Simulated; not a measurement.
# CrAgO$_{2}$, several self-consistent solutions

```yaml
crystal:
  lattice:
    - [1.49250, 0.86170, 6.17000]
    - [-1.49250, 0.86170, 6.17000]
    - [0.00000, -3.44678, 12.34000]
  atoms:
    - { symbol: Cr, position: [0.50000, 0.50000, 0.25000] }
    - { symbol: Ag, position: [0.00000, 0.00000, 0.00000] }
    - { symbol: O, position: [0.11190, 0.11190, 0.05595] }
    - { symbol: O, position: [0.88810, 0.88810, 0.44405] }
    - { symbol: Cr, position: [0.50000, 0.50000, 0.75000] }
    - { symbol: Ag, position: [0.00000, 0.00000, 0.50000] }
    - { symbol: O, position: [0.11190, 0.11190, 0.55595] }
    - { symbol: O, position: [0.88810, 0.88810, 0.94405] }
```

Method: r2SCAN, PAW datasets, plane waves to 500 eV, 8×8×4 Γ-centred mesh, fermi-dirac occupations of width 0.050 eV. The atoms are fixed and numbered as listed; spin is collinear, without spin-orbit coupling.

Different starts of the self-consistent cycle ended in different solutions. Their moments in μB:

```csv
state,Cr1,Cr5,other atoms together,size of the net moment a cell
A,0.00,0.00,0.00,0.00
B,2.45,2.45,0.06,6.00
C,2.41,-2.41,0.00,0.00
```

Site moments are taken in small spheres that don't touch (radius about 0.4 of the atom's shortest bond), so those of the magnetic atoms read low, and they needn't add up to the net moment. State A was run without spin polarisation.

Which state has the lowest energy at zero smearing, and how far up are the others?

State C (antiparallel, compensated) is lowest; B (parallel moments) lies 2.9 meV above it, A (without moments) lies 590 meV above it, all counted an atom of the cell.

Which states have a gap on the mesh, and what pressure does each exert on this cell?

A: no gap, -7.4 GPa; B: gap 1.43 eV, 0.4 GPa; C: gap 1.85 eV, 0.0 GPa (positive in compression). Moments take up room: without them the pressure is lower, so that state wants a smaller cell.

What do states B and C say about the exchange?

Between B and C the moments keep their size (2.45 against 2.41 μB in the mean), so the difference mostly measures the exchange between the flipped sites: the antiparallel order gains 12 meV for each Cr atom. The nearest flipped pair stands 2.99 Å apart. Flipped pairs are linked through O; the widest Cr–O–Cr angle among the nearer links is 97°, at 2.99 Å between the metal atoms. Links near a right angle give weak superexchange that is often ferromagnetic, yet here the antiparallel order wins.

What does magnetism gain here?

590 meV an atom of the cell, or 2358 meV for each Cr atom, against state A, which has none. A run without spin would miss this and give wrong energies and forces. That state isn't the paramagnet, which keeps its moments, so this is no ordering energy.

The cell is that of a Crystallography Open Database entry, unchanged but doubled along one cell vector so that moments can oppose.

Caveats: only orders that fit this cell and collinear spins were tried, so the true order may need a larger cell or canted moments; atoms and cell are not relaxed, and each state would relax in its own way; semilocal functionals without U often misplace the states of 3d oxides, halides and chalcogenides; the k mesh is coarse, so differences of a few meV are uncertain where a state is a metal; one start a pattern, so a lower state of the same pattern may exist; the nearest magnetic atoms form triangles, which frustrates antiparallel coupling, so the true order may be non-collinear or need another cell.
